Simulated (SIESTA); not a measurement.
# NaTiO2: equation of state with PBEsol

NaTiO2:

```
Ti Na O
1.0
     1.50659    0.86983    5.39905
    -1.50659    0.86983    5.39905
     0.00000   -1.73966    5.39905
Ti Na O
1 1 2
Direct
  0.50000 0.50000 0.50000
  0.00000 0.00000 0.00000
  0.23620 0.23620 0.23620
  0.76380 0.76380 0.76380
```

The cell comes from a database or a generator and needn't be the stable form of this composition.

- Program: SIESTA 5.4.2
- Task: equation of state
- Functional: PBEsol
- Potentials or basis: PseudoDojo 0.4 standard (PBEsol files)
- Basis: DZP (energy shift 0.003 Ry; two zetas on semicore shells)
- Grid cutoff: 800 Ry
- Energy shift: 0.003 Ry
- k mesh: 10 × 10 × 10
- Occupations: fermi-dirac, width 0.05 eV
- Spin: no spin polarisation

The equilibrium volume is 10.47 Å³/atom and the bulk modulus at fixed shape and positions is 172 GPa. The pressure derivative of the bulk modulus is 4.1 (rough: it moves with the points fitted).

Energy against volume, from the lowest point:
```tsv
volume (Å³/atom)	energy (meV/atom)
9.976	13.28
10.188	4.01
10.401	0.00
10.613	0.80
10.825	5.92
11.038	14.90
```

All runs of the series together: 35 min on 1 thread of Intel(R) Xeon(R) 6975P-C (Granite Rapids), with other jobs on the host.

Caveat: the cell was scaled at fixed shape and fractional positions, which overstates the stiffness of a crystal with free parameters, most of all of layers and chains; the basis of atomic orbitals isn't converged, which shifts pressures, moduli and gaps.
